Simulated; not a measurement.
Runs of the program on ZrO2. The typed cell holds 9 atoms: a = 5.421 Å, b = 5.426 Å, c = 5.743 Å, α = 107.33°, β = 107.32°, γ = 110.93°. The cell comes from a database or a generator and needn't be the stable form of this composition.

```csv
level,gap on the mesh (eV),pressure (GPa),relaxed volume (Å³/atom),largest force (eV/Å)
BLYP+D4,(b),0.0,15.08,-
BLYP,3.97,0.0,15.55,0.01
revPBE,4.02,0.0,15.36,0.01
RPBE,4.02,0.0,(a),0.01
```

Alike in all rows: task relaxation of cell and atoms; potentials or basis built-in PAW; no spin polarisation; cell relaxed; k mesh 6 × 6 × 6; cutoff (eV) 420; smearing fermi-dirac 0.05 eV.

Question: Estimate the missing entries.

Answer: (a) 15.44; (b) 3.99.

Caveats: the plane-wave basis is chosen anew once the cell has moved, so the energies of steps on either side of that aren't comparable; the PAW data sets come from PBE, with cores solved anew for the run's functional, which leaves a small shift of forces and pressure.

A k mesh can miss the band edges, and the runs leave out spin-orbit coupling on Zr.

Runs at the PBE level aren't shown here.

Wall times with 9 atoms in the input: BLYP+D4 cell relaxation, 84 s; RPBE cell relaxation, 94 s; BLYP cell relaxation, 94 s; revPBE cell relaxation, 1.7 min. They ran on 4 threads of Arm Neoverse V1. The times give a sense of scale, and aren't a controlled comparison. The hosts were shared, and the program was a development build.
